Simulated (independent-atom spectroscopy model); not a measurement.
Simulated survey. Each area is atoms × Dirac-Hartree-Slater cross section × dipole angular factor (unpolarised light) × TPP-2M mean free path, with flat transmission and tabulated elemental binding energies, so there are no chemical shifts. The TPP-2M gap parameter is set to 0, which shortens the paths if the solid is an insulator. Listed are full shells bound by more than 14 eV, with kinetic energy above 150 eV and area above 1 % of the strongest (a doublet is listed only if both partners pass the cuts on binding and kinetic energy, and then whole if its stronger partner passes 1 %); Auger lines and the 2s levels of N, O and F are left out, and shallow levels are bands in real solids. Conditions: photon energy 1486.7 eV, 54.7° between source and analyser; density 7.428 g/cm³.

**Question.** Which composition gives this spectrum?

| binding energy (eV) | relative intensity |
| --- | --- |
| 20.1 | 3.3 |
| 21.6 | 1.7 |
| 29.2 | 10.7 |
| 29.8 | 7.3 |
| 38.9 | 1.9 |
| 50.9 | 15.7 |
| 55.7 | 8.1 |
| 87.1 | 7.4 |
| 120.8 | 29.0 |
| 124.9 | 15.1 |
| 134.2 | 17.9 |
| 136.0 | 12.3 |
| 180.1 | 14.5 |
| 270.0 | 24.4 |
| 280.3 | 12.5 |
| 335.2 | 100.0 |
| 340.5 | 68.8 |
| 358.7 | 10.0 |
| 532.3 | 71.9 |
| 559.9 | 35.2 |
| 671.6 | 24.0 |
| 1217.0 | 93.8 |
| 1248.1 | 45.1 |

In this model the signal per atom, relative to the largest, is 0.488 for the peak at 270.0, 0.938 for the peak at 1217.0, 1.00 for the peak at 335.2.

A. Sr₂Ge₂Pd₃
B. Sr₂Ge₃Pd₂
C. SrGe₃Pd
D. SrGe₂Pd₂

**Answer.** D. Assignments: 20.1 Sr 4p3/2, 21.6 Sr 4p1/2, 29.2 Ge 3d5/2, 29.8 Ge 3d3/2, 38.9 Sr 4s, 50.9 Pd 4p3/2, 55.7 Pd 4p1/2, 87.1 Pd 4s, 120.8 Ge 3p3/2, 124.9 Ge 3p1/2, 134.2 Sr 3d5/2, 136.0 Sr 3d3/2, 180.1 Ge 3s, 270.0 Sr 3p3/2, 280.3 Sr 3p1/2, 335.2 Pd 3d5/2, 340.5 Pd 3d3/2, 358.7 Sr 3s, 532.3 Pd 3p3/2, 559.9 Pd 3p1/2, 671.6 Pd 3s, 1217.0 Ge 2p3/2, 1248.1 Ge 2p1/2. Intensity over signal per atom gives Sr 24.4/0.488 ≈ 50, Ge 93.8/0.938 ≈ 100, Pd 100.0/1.00 ≈ 100, in the ratio 1 : 2 : 2.
